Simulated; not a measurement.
**WS2: the effect of functional**

Slab: WS2, a slab with vacuum.

```xyz
3
Lattice="3.2046 0.0000 0.0000 -1.6023 2.7753 0.0000 0.0000 0.0000 17.0628" Properties=species:S:1:pos:R:3 pbc="T T T"
W     0.0000    0.0000    0.0000
S     0.0000    1.8502    1.5698
S     0.0000    1.8502   15.4930
```

The cell isn't the ideal one: volume scaled by 1.02.

Alike in all runs:

- Program: an electronic-structure code
- Task: single point
- Potentials or basis: all-electron LAPW, scalar-relativistic
- Cutoff: 255 eV (chosen from the basis error)
- Basis error allowed: 0.002 eV/atom
- k mesh: 10 × 10 × 2
- Occupations: fermi-dirac, width 0.05 eV
- Spin: no spin polarisation

Problem. One run gave: gap on the mesh 1.92 eV; largest force 0.74 eV/Å. Which functional did it use?
A. r2SCAN
B. LDA
C. PBEsol

Solution. B.

| functional | gap on the mesh (eV) | largest force (eV/Å) |
| --- | --- | --- |
| LDA | 1.92 | 0.74 |
| PBEsol | 1.93 | 0.46 |
| r2SCAN | 2.03 | 0.37 |

Caveats: spin-orbit coupling is left out, which moves the levels of the heavy elements.

A k mesh can miss the band edges.

Wall-clock times with 3 atoms in the input: LDA single point, 30 s; PBEsol single point, 36 s; r2SCAN single point, 38 s. They ran on 2 threads of Arm Neoverse V1. The times give a sense of scale, and aren't a controlled comparison. The hosts were shared, so the times are rough. The program was a development build.
